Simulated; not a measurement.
## TiSi: how the plane-wave cutoff moves the results

All numbers below come from DFT PBE, scalar-relativistic, plane waves, PAW.

```yaml
crystal:
  lattice:
    - [3.80857, -0.00309, 0.00726]
    - [0.00262, 1.81996, 2.14759]
    - [0.00556, -1.77657, 2.11095]
  atoms:
    - { symbol: Ti, position: [0.02486, 0.00059, 0.04111] }
    - { symbol: Si, position: [0.48513, 0.58434, 0.57323] }
```

The Γ-centred k-mesh is 8×10×10. The occupation rule is Gaussian smearing, 0.1 eV. The spin treatment is unpolarised and the valence charge of the PAW sets is Ti 12, Si 4.

The atoms stay fixed while the plane-wave cutoff is varied. ΔE is the energy extrapolated to zero smearing, less that of the reference run (600 eV). The cell was strained and its atoms displaced at random, so that forces don't vanish. Pressure is positive in compression and holds a correction for the finite cutoff (Pulay stress).

Times are rough; the reference took 23 s on 1 thread of Intel(R) Xeon(R) Platinum 8259CL CPU @ 2.50GHz (Skylake/Cascade Lake) (shared host), peak memory 0.63 GiB.

```tsv
cutoff (eV)	ΔE (meV/atom)	P (GPa)	largest change of a force component (eV/Å)	plane waves at Γ	wall time (s)
200	2820	8.27	0.091	193	7.6
250	510	3.77	0.038	261	9.4
300	72.8	3.86	0.012	335	9.2
350	6.46	4.05	0.004	441	13
420	0.82	4.02	0.000	573	18
600	0.00	4.01	0.000	1005	23
```